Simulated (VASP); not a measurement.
Bi2S2O:

```
Bi S O
1.0
     3.95410    0.00000    0.00000
     0.00000    3.95410    0.00000
     0.00000    0.00000   14.05058
Bi S O
4 4 2
Direct
  0.00000 0.50000 0.41091
  0.50000 0.00000 0.58909
  0.50000 0.00000 0.13350
  0.00000 0.50000 0.86650
  0.50000 0.00000 0.31251
  0.00000 0.50000 0.68749
  0.00000 0.50000 0.10569
  0.50000 0.00000 0.89431
  0.50000 0.50000 0.50000
  0.00000 0.00000 0.50000
```

The cell comes from a database or a generator and needn't be the stable form of this composition.

| Property | Result |
| --- | --- |
| Program | VASP 6.6.1 |
| Task | relaxation of cell and atoms |
| Functional | PBEsol |
| Potentials or basis | VASP PAW PBE potentials, release 64 (Bi_d, S, O) |
| Cutoff | 600 eV |
| k mesh | 6 × 6 × 2 |
| Occupations | gaussian, width 0.02 eV |
| Spin | no spin polarisation |

At the start: pressure -1.3 GPa; volume 21.97 Å³/atom.

Question: How do energy, volume and symmetry change on relaxing?

Answer: Over 28 steps the energy falls by 2.9 meV/atom and the volume is 21.43 Å³/atom (-2.4 %); space group P4/nmm (No. 129, to 0.05 Å).

Step by step:
| step | energy change (eV) | largest force (eV/Å) | pressure (GPa) | volume (Å³) |
| --- | --- | --- | --- | --- |
| 1 | 0.0000 | 0.1729 | -1.33 | 219.68 |
| 2 | -0.0150 | 0.3227 | 0.85 | 213.95 |
| 3 | -0.0186 | 0.2785 | 0.17 | 215.66 |
| 4 | -0.0252 | 0.0488 | 0.01 | 215.20 |
| 5 | -0.0257 | 0.0407 | -0.04 | 215.05 |
| 6 | -0.0276 | 0.0727 | -0.01 | 214.75 |
| 7 | -0.0276 | 0.0853 | -0.01 | 214.71 |
| 8 | -0.0284 | 0.0401 | -0.01 | 214.57 |
| 9 | -0.0285 | 0.0223 | -0.01 | 214.49 |
| 10 | -0.0286 | 0.0196 | -0.02 | 214.43 |
| 11 | -0.0288 | 0.0126 | 0.05 | 214.26 |
| 12 | -0.0286 | 0.0138 | 0.16 | 213.91 |
| 13 | -0.0288 | 0.0101 | 0.11 | 214.17 |
| 14 | -0.0288 | 0.0090 | 0.08 | 214.20 |
| 15 | -0.0289 | 0.0084 | 0.05 | 214.24 |
| 16 | -0.0289 | 0.0175 | 0.00 | 214.33 |
| 17 | -0.0289 | 0.0113 | 0.00 | 214.31 |
| 18 | -0.0289 | 0.0176 | 0.00 | 214.32 |
| 19 | -0.0289 | 0.0110 | -0.01 | 214.31 |
| 20 | -0.0289 | 0.0163 | 0.01 | 214.32 |
| 21 | -0.0289 | 0.0064 | 0.01 | 214.33 |
| 22 | -0.0289 | 0.0050 | 0.00 | 214.34 |
| 23 | -0.0289 | 0.0102 | 0.01 | 214.37 |
| 24 | -0.0289 | 0.0101 | 0.00 | 214.35 |
| 25 | -0.0289 | 0.0064 | 0.00 | 214.36 |
| 26 | -0.0289 | 0.0116 | -0.01 | 214.35 |
| 27 | -0.0289 | 0.0052 | 0.01 | 214.34 |
| 28 | -0.0289 | 0.0050 | 0.01 | 214.34 |

Final structure:
```
CELL_PARAMETERS angstrom
3.93421 0.00000 0.00000
0.00000 3.93421 0.00000
0.00000 0.00000 13.84826
ATOMIC_POSITIONS crystal
Bi 0.00000 0.50000 0.40885
Bi 0.50000 0.00000 0.59115
Bi 0.50000 0.00000 0.13183
Bi 0.00000 0.50000 0.86817
S 0.50000 0.00000 0.31322
S 0.00000 0.50000 0.68678
S 0.00000 0.50000 0.10462
S 0.50000 0.00000 0.89538
O 0.50000 0.50000 0.50000
O 0.00000 0.00000 0.50000
```

Caveat: the PAW data sets were made with another functional, which shifts forces and pressure a little; this functional lacks dispersion, which binds the layers, so the pressure and a relaxed spacing across them are unreliable.

Time and hardware: the PBEsol cell relaxation behind this (10 atoms in its input) took 12 min (wall time) on 4 MPI ranks of Intel Xeon 6975P-C (Granite Rapids). Launch command: `mpirun -np 4 vasp_std > vasp.out`. The host was shared, so the time is rough.
